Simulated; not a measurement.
**Defect calculation, host SiO2**

Computed with DFT PBE, scalar-relativistic, plane waves, PAW. (420 eV cutoff, 2×2×2 k-mesh, shifted by half a step, Gaussian smearing of 0.01 eV, collinear spin)

Host crystal, relaxed:

```cif
data_structure
_symmetry_space_group_name_H-M 'P 1'
_symmetry_Int_Tables_number 1
_cell_length_a 5.1054
_cell_length_b 5.1054
_cell_length_c 5.5851
_cell_angle_alpha 90.000
_cell_angle_beta 90.000
_cell_angle_gamma 120.000
_cell_volume 126.07
loop_
_atom_site_label
_atom_site_type_symbol
_atom_site_fract_x
_atom_site_fract_y
_atom_site_fract_z
_atom_site_occupancy
Si1 Si 0.00000 0.50000 0.66667 1
Si2 Si 0.50000 0.50000 0.33333 1
Si3 Si 0.50000 0.00000 0.00000 1
O1 O 0.79198 0.58396 0.50000 1
O2 O 0.20802 0.79198 0.83333 1
O3 O 0.58396 0.79198 0.16667 1
O4 O 0.20802 0.41604 0.50000 1
O5 O 0.79198 0.20802 0.83333 1
O6 O 0.41604 0.20802 0.16667 1
```

Supercell of 27 atoms, rows in host cell vectors: 0 -1 1; 1 1 1; -1 0 1. Atoms relax at the host's cell from a start displaced at random by 0.05 Å near the defect, so other minima may exist. The cell is small, so energies carry finite-size errors of tenths of an eV. The host's Kohn–Sham gap is 5.54 eV. Atoms are taken from and returned to the elements' standard states.

The defect is a foreign atom on an O site at (0.792, 0.584, 0.500) of the host cell.

| charge | E_f at the valence band top (eV) | moment (μB) | largest move (Å) | atoms near the site |
| --- | --- | --- | --- | --- |
| 0 | 2.57 | 1.00 | 1.13 | 1 Si at 1.60 Å, 1 O at 2.52 Å, 1 O at 2.62 Å, 1 O at 2.66 Å, 1 Si at 2.81 Å |

(1) Which element is it? Judge by the nearest distance in charge 0 and covalent radii.
A. I
B. N
C. Sb
D. F
E. Sc

Answers

(1) D. The nearest neighbour is Si at 1.60 Å, and the summed covalent radii with Si are 1.68 Å for F, 2.50 Å for I, 1.82 Å for N, 2.50 Å for Sb, 2.81 Å for Sc, so F fits best. Bonds can miss such sums by a tenth of an ångström or more.

This form isn't the usual stable structure of the compound.

Cost: 2 runs of about 19 core-minutes in all, on Arm Neoverse V1 (shared hosts).